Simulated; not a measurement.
Crystal: FeNi (Tetrataenite).

```
Ni Fe
1.0
     2.53300    0.00000    0.00000
     0.00000    2.53300    0.00000
     0.00000    0.00000    3.58200
Ni Fe
1 1
Cartesian
  1.2665 1.2665 1.7910
  0.0000 0.0000 0.0000
```

Base run:

- Program: an electronic-structure code
- Functional: PBE
- Potentials or basis: built-in PAW
- Cutoff: 420 eV (not typed: the program's choice for these potentials)
- k mesh: 10 × 10 × 8
- Occupations: fermi-dirac, width 0.05 eV
- Spin: no spin polarisation

Its results: band gap on the k mesh none (metal or under the smearing width); pressure -16.9 GPa.

The run is repeated on the same cell with these changes: spin from no spin polarisation to collinear spin, random start. What comes out?

Band gap on the k mesh none (metal or under the smearing width); pressure -2.5 GPa; net moment -3.31 μB per cell; site moments Ni -0.70; Fe -2.71 μB.

Cost: of two timed runs behind this (PBE single point; inputs of 2 atoms), the shorter took 0.74 s of wall time and the longer 3.6 s, on 2 threads of Intel Xeon 6975P-C (Granite Rapids). The hosts were shared, so the times are rough. The program was a development build.
